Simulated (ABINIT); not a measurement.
The system is ZrO2.

```xyz
6
Lattice="3.5961 0.0000 0.0000 0.0000 3.5961 0.0000 0.0000 0.0000 5.1770" Properties=species:S:1:pos:R:3 pbc="T T T"
Zr    1.7980    1.7980    2.5885
Zr    0.0000    0.0000    0.0000
O     1.7980    0.0000    4.1261
O     1.7980    0.0000    1.5376
O     0.0000    1.7980    3.6394
O     0.0000    1.7980    1.0509
```

Program: ABINIT 10.8.3 (patched build). Alike in all runs: no spin polarisation; cell as given; cutoff (eV) 626; smearing fermi-dirac 0.05 eV. Hardware: 1 thread of Arm Neoverse V2, with other jobs on the host.

Task: Order these runs on this cell by their wall time, lowest first.
A. task single point; level LDA; potentials or basis JTH PAW LDA v2.0; k mesh 6 × 6 × 4; mesh quality not flagged
B. task band structure; level RPBE; potentials or basis JTH PAW PBE v2.0; k mesh 7 × 7 × 5; mesh quality not flagged
C. task single point; level LDA; potentials or basis JTH PAW LDA v2.0; k mesh 3 × 3 × 2; mesh quality coarse

Result: C (12 s), A (54 s), B (180 s).

Caveats: some runs use coarse meshes.

Runs at the PBE level aren't shown here.
